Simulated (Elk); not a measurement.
# MgSe under changes of volume

One of the cells (20.246 Å³/atom); the others are scaled copies at fixed shape and fractional positions:

```
Se Mg
1.0
     0.00000    2.72550    2.72550
     2.72550    0.00000    2.72550
     2.72550    2.72550    0.00000
Se Mg
1 1
Direct
  0.50000 0.50000 0.50000
  0.00000 0.00000 0.00000
```

| Quantity | Value |
| --- | --- |
| Program | Elk 11.2.3 (patched build) |
| Functional | PBEsol |
| Potentials or basis | APW+lo converged |
| rgkmax | 10 |
| k mesh | 8 × 8 × 8 |
| Occupations | fermi-dirac, width 0.05 eV |
| Spin | no spin polarisation |

```tsv
volume (Å³/atom)	energy over the lowest point (meV/atom)	gap on the mesh (eV)
19.031	15.95	1.87
19.436	6.75	1.84
19.841	1.57	1.80
20.246	0.00	1.77
20.651	1.71	1.74
21.056	?	?
21.461	13.68	1.68
```

Question: What does the run at 21.056 Å³/atom give?

Answer: Energy over the lowest point 6.37 meV/atom; gap on the mesh 1.71 eV.

Worked out: A Birch-Murnaghan fit of order 3 (a polynomial in V^(-2/3)) to the other rows has its minimum at 20.23 Å³/atom with B0 = V·E''(V) = 65 GPa and B' = 4.1. It gives 6.36 meV/atom at 21.056 Å³/atom, against the run's 6.37. A straight line through the other rows of the gap, of slope -1.59 eV per unit of ln V, gives 1.71 eV, against the run's 1.71.

Energies are extrapolated to zero smearing.

A mesh can miss the band edges. Spin-orbit coupling on Se is left out.

Time and hardware: 7 timed runs behind this (PBEsol equation of state; inputs of 2 atoms) needed 32 to 40 s of wall time each (median 36 s), on 2 threads of Arm Neoverse V2. Launch command: `OMP_NUM_THREADS=2 elk`. The hosts were shared with other jobs.
